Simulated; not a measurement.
**GdSi2 under changes of volume**

One of the cells (19.367 Å³/atom); the others are scaled copies at fixed shape and fractional positions:

```xyz
3
Lattice="4.0593 0.0000 0.0000 -2.0297 3.5155 0.0000 0.0000 0.0000 4.0715" Properties=species:S:1:pos:R:3 pbc="T T T"
Gd    0.0000    0.0000    0.0000
Si    0.0000    2.3436    2.0357
Si    2.0297    1.1718    2.0357
```

The cell comes from a database or a generator and needn't be the stable form of this composition.

| Property | Result |
| --- | --- |
| Program | unnamed code |
| Functional | PBE |
| Potentials or basis | built-in PAW |
| Cutoff | 420 eV (not typed: the program's choice for these potentials) |
| k mesh | 8 × 8 × 7 |
| Occupations | fermi-dirac, width 0.05 eV |
| Spin | collinear spin, ferromagnetic start |
| Starting moments | [7.0, 0.0, 0.0] μB |

```tsv
volume (Å³/atom)	energy over the lowest point (meV/atom)	pressure (GPa)	moment (μB per cell)
18.205	24.05	6.5	6.64
18.593	11.13	4.3	6.64
18.980	3.30	2.3	6.65
19.367	0.00	0.6	6.65
19.755	0.66	-1.0	6.66
20.142	?	?	?
20.529	12.15	-3.6	6.68
```

Problem. What does the run at 20.142 Å³/atom give?

Solution. Energy over the lowest point 4.87 meV/atom; pressure -2.4 GPa; moment 6.67 μB per cell.

Worked out: A Birch-Murnaghan fit of order 3 (a polynomial in V^(-2/3)) to the other rows has its minimum at 19.49 Å³/atom with B0 = V·E''(V) = 80 GPa and B' = 5.2 at fixed shape and positions, which overstates the stiffness. It gives 4.85 meV/atom at 20.142 Å³/atom, against the run's 4.87, and -dE/dV = -2.4 GPa, against -2.4. A straight line through the other rows of the moment, of slope 0.0173 μB per Å³/atom, gives 6.67 μB, against the run's 6.67.

Energies are extrapolated to zero smearing.

Caveats: without U or exact exchange the f levels are misplaced, which can shift volumes.

Cost: 7 timed runs behind this (PBE single point; inputs of 3 atoms) took 4.2 to 5.6 s of wall time each (median 5.3 s), on 2 threads of Arm Neoverse V1. Launch command: `dft run input.yaml --threads 2 --pin off --max-ram 5120MiB --backend cpu --events-out ev --progress --plain --runs-dir out`. The hosts were shared with other jobs. The program was a development build.
